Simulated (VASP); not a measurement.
A run of VASP 6.6.1 is set up as follows.

Contents of INCAR:

```
ALGO = Normal ; DIPOL = 0.5 0.5 0.500
EDIFF = 1E-6 ; ENCUT = 520
GGA = PS ; IDIPOL = 3
ISIF = 2 ; ISMEAR = -1
LASPH = True ; LCHARG = False
LDAU = True ; LDAUJ = 0 0
LDAUL = -1 2 ; LDAUPRINT = 1
LDAUTYPE = 2 ; LDAUU = 0 2
LDIPOL = True ; LMAXMIX = 4
LREAL = False ; LWAVE = False
NBANDS = 46 ; NELM = 60
PREC = Accurate ; SIGMA = 0.05
```

The input KPOINTS:

```
k-points
0
Gamma
  6 6 1
```

The input POSCAR:

```
ZrS
1.0
    3.5500000000      0.0000000000      0.0000000000
    0.0000000000      3.5500000000      0.0000000000
    0.0000000000      0.0000000000     25.2222000000
S Zr
4 4
Direct
    0.0000000000      0.5000000000      0.2973570902
    0.5000000000      0.0000000000      0.4524664779
    0.0000000000      0.5000000000      0.5475335221
    0.5000000000      0.0000000000      0.7026429098
    0.5000000000      0.0000000000      0.3273782620
    0.0000000000      0.5000000000      0.4224453061
    0.5000000000      0.0000000000      0.5775546939
    0.0000000000      0.5000000000      0.6726217380
```

Potentials or basis: VASP PAW PBE potentials, release 64 (S, Zr_sv).

Launch:

```bash
$ cat potpaw_PBE.64/S/POTCAR potpaw_PBE.64/Zr_sv/POTCAR > POTCAR
$ mpirun -np 1 vasp_std > vasp.out
```

(1) Predict the largest force.

(2) What does it give for the band gap on the k mesh?

## Answers

(1) 1.060 eV/Å.

(2) none (metal or under the smearing width).

Caveat: the PAW data sets were made with another functional, which shifts forces and pressure a little; U without spin polarisation on a metal has little footing.

The PBEsol+U single point behind this (8 atoms in its input) took 5.4 min on one MPI rank of Intel Xeon Platinum 8375C (Ice Lake). The host was shared with other jobs, which can slow a run.
